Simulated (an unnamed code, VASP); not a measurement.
## HgS in VASP and in the unnamed code

```
Hg S
1.0
     0.00000    2.84550    2.84550
     2.84550    0.00000    2.84550
     2.84550    2.84550    0.00000
Hg S
1 1
Direct
  0.00000 0.00000 0.00000
  0.50000 0.50000 0.50000
```

Change from the starting cell: volume scaled by 1.06.

Alike in both runs: task single point; functional PBE; k mesh 8 × 8 × 8; occupations fermi-dirac, width 0.05 eV; no spin polarisation.

|  | VASP | unnamed code |
| --- | --- | --- |
| version | VASP 6.6.1 | unnamed code |
| potentials or method | VASP PAW PBE potentials, release 64 (Hg, S) | unnamed-code PAW |
| plane-wave cutoff (eV) | 520 | 420 |
| valence electrons in the cell | 18 | 26 |

VASP gave:

| Quantity | Value |
| --- | --- |
| gap on the k mesh at the Fermi level (eV) | none |
| pressure (GPa) | -3.6 |

Problem. Estimate the unnamed code's values.

Solution. gap on the k mesh at the Fermi level (eV): none; pressure (GPa): -3.8.

A gap of «none» marks a metal or a gap that the smearing closes. The two sets of potentials don't hold the same shells in valence.

Spin-orbit coupling is left out, which matters for the levels of Hg.

Time and hardware:

|  | VASP | unnamed code |
| --- | --- | --- |
| wall time | not given | 1.3 s |
| run on | 1 core | 1 thread |
| processor | Intel Xeon 6975P-C (Granite Rapids) | Intel Xeon at 2.3 GHz |
| launch command | `mpirun -np 1 vasp_std > vasp.out` | `dft run input.yaml --threads 1 --pin off --max-ram 3584MiB --backend cpu --events-out ev --progress --plain --runs-dir out` |

Each run was timed once on a host shared with other jobs, which can slow it. A time includes anything else that the run computed. The unnamed code was a development build.
